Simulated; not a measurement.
## All-electron card of KSnSb

```
K Sn Sb
1.0
     4.35000    0.00000    0.00000
    -2.17500    3.76721    0.00000
     0.00000    0.00000   13.14100
K Sn Sb
2 2 2
Direct
  0.33333 0.66667 0.70180
  0.66667 0.33333 0.20180
  0.00000 0.00000 0.00000
  0.00000 0.00000 0.50000
  0.33333 0.66667 0.39230
  0.66667 0.33333 0.89230
```

Atoms are numbered in the order listed.

The cell is COD entry 1008470, as deposited and not checked against the literature; nothing was relaxed.

Spin–orbit coupling is left out, though it moves levels of the heavy atoms by tenths of an eV or more.

Methods: DFT, PBE, all-electron LAPW, scalar-relativistic; DFT, PBE, PAW with the program's default frozen-core files, scalar-relativistic.

For LAPW: a Γ-centred 7×7×2 k mesh, Fermi–Dirac smearing of 0.08 eV, basis error target 1 meV/atom, no spin polarisation. PAW takes a cutoff of 420 eV at this cell. The runs share mesh, smearing and spin set-up. Values come from LAPW unless marked.

```yaml
Pressure_at_this_cell: 1.69 GPa
Bader_charges_from_the_PAW_run: K1 +0.73, Sn3 -0.05, Sb5 -0.68 e
Löwdin_charges_with_0.17_e_of_the_cell_spilling_out_of_the_atomic_basis_so_their_sizes_and_signs_hang_on_that_basis: K1 0.66, Sn3 -0.27, Sb5 -0.30 e
Band_gap: 0.39 eV, indirect from the line Γ–M (0.5, 0, 0) to Γ (the direct gap is only 0.04 eV larger) (so small a gap may close at points that the mesh and path miss)
Volume_per_atom: 35.89 Å³
```

Smallest direct gap on the path: what does the calculation give?

0.43 eV.

Give the computed value. Largest force.

0.292 eV/Å on Sn3.

Stress xx, yy, zz (compression positive): what does the calculation give?

1.87, 1.87, 1.31 GPa.

Timing: of two timed runs behind this (inputs of 6 atoms), the shorter needed 30 s of wall time and the longer 57 s, on 2 threads (processor not recorded). The program was a development build.
